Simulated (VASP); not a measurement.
GaS, 8 atoms in the cell. The cell holds a slab with vacuum, 8 atoms: a = 3.589 Å, b = 3.589 Å, c = 30.331 Å, α = 90.00°, β = 90.00°, γ = 120.00°. 

```yaml
Program: VASP 6.6.1
Task: single point
Functional: PBE
Potentials_or_basis: VASP PAW PBE potentials, release 64 (Ga_d, S)
Cutoff: 520 eV
k_mesh: 18 × 18 × 1
Occupations: gaussian, width 0.05 eV
Spin: no spin polarisation
Dipole_correction: yes
Further_INCAR_settings: ALGO = Fast; EDIFF = 1e-07; NBANDS = 48
```

Potentials or basis: VASP PAW PBE potentials, release 64 (Ga_d, S).

Launch:

```console
$ cat potpaw_PBE.64/Ga_d/POTCAR potpaw_PBE.64/S/POTCAR > POTCAR
$ mpirun -np 1 vasp_std > vasp.out
```

Hardware: 1 thread of Intel(R) Xeon(R) Platinum 8488C (Sapphire Rapids), with other jobs on the host.

Question: How long does it take, and how much memory?

Answer: Run time: 26 min on 1 thread of Intel(R) Xeon(R) Platinum 8488C (Sapphire Rapids), on a shared host, peak memory 0.73 GiB. Counts: scf iterations 28, k points 37.
